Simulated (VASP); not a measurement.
A run of VASP 6.6.1 is set up as follows.

File run.py:

```python
from ase.calculators.vasp import Vasp
from ase.dft.bandgap import bandgap
from ase.spacegroup import crystal

atoms = crystal(
    ['Cu', 'P', 'Li'],
    basis=[[0.5, 0.0, 0.25], [0.5, 0.5, 0.112], [0.0, 0.0, 0.0]],
    spacegroup=139,
    setting=1,
    cellpar=[3.887, 3.887, 9.55, 90.0, 90.0, 90.0],
    primitive_cell=True,
)
calc = Vasp(
    directory='calc',
    xc='rpbe',
    pp='PBE',
    setups='minimal',
    prec='Accurate',
    encut=500,
    ediff=1e-07,
    ismear=0,
    sigma=0.05,
    lreal=False,
    lasph=True,
    nelm=100,
    algo='Fast',
    isif=2,
    lwave=False,
    lcharg=True,
    lelf=True,
    lvhar=True,
    kpts=[10, 10, 10],
    gamma=True,
)
atoms.calc = calc

print('energy (eV):', atoms.get_potential_energy())
print('free energy (eV):', atoms.get_potential_energy(force_consistent=True))
print('forces (eV/A):')
print(atoms.get_forces())
print('stress (eV/A^3, Voigt):', atoms.get_stress())
print('Fermi level (eV):', calc.get_fermi_level())
gap, top, bottom = bandgap(calc)
print('band gap (eV):', gap, 'from (spin, k, band)', top, 'to', bottom)
```

Potentials or basis: VASP PAW PBE potentials, release 64 (Cu, P, Li).

Run with:

```bash
$ python run.py
```

(1) Predict the pressure.

(2) Estimate the band gap on the k mesh.

Results:

(1) 2.8 GPa.

(2) none (metal or under the smearing width).

Caveat: the PAW data sets were made with another functional, which shifts forces and pressure a little.

The RPBE single point behind this (5 atoms in its input) took 6.3 min (wall time) on one MPI rank of Intel Xeon Platinum 8259CL (Skylake/Cascade Lake). The host was shared with other jobs.
